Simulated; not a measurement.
## Electrostatic potentials at the O nuclei in Li2Si2O5

Cell: a refined structure from the COD, its atoms then relaxed with PBE in this cell.

Space group Ccc2 (No. 37); a = 5.8070, b = 14.5820, c = 4.7730 Å.

```csv
site,Wyckoff,site symmetry,x,y,z
Li,8d,1,0.1513,0.9422,0.4948
Si,8d,1,0.6557,0.8526,0.4931
O9,8d,1,0.8313,0.9297,0.3960
O13,8d,1,0.4019,0.8628,0.3327
O17,4c,..2,0.7500,0.7500,0.4289
```

One atom of each set is listed; the run and its k-mesh use a cell of 18 atoms with edges of 7.85, 7.85, 4.77 Å.

All values are calculated (DFT, PBE, plane waves and PAW, scalar-relativistic, 420 eV cutoff, Γ-centred 4×4×5 k-points, Fermi–Dirac smearing 0.02 eV), not measured.

The potential at a nucleus is that of all electrons and the other nuclei. A higher potential binds the core electrons more strongly, so differences between sites of one element are the initial-state part of core-level shifts.

(1) Rank the O sites by the potential at the nucleus, lowest first, and give each against the lowest.
A. O13: 2 Si at 1.66–1.67 Å, 1 Li at 2.01 Å; also 1 Li at 3.27 Å
B. O9: 1 Si at 1.59 Å, 3 Li at 1.93 Å; also 1 Li at 2.87 Å
C. O17: 2 Si at 1.62 Å, angle 158°

## Answers

(1) B (0.00 V), C (1.28 V), A (1.58 V).

A run of the calculation behind this (18 atoms in its input) took 85 s of wall time on one thread of Intel Xeon Platinum 8375C (Ice Lake), with a peak memory of 0.64 GiB. The command was `dft run input.yaml --threads 1 --pin off --max-ram 2560MiB --backend cpu --events-out ev --progress --plain --runs-dir out`. The host was shared with other jobs. The program was a development build.
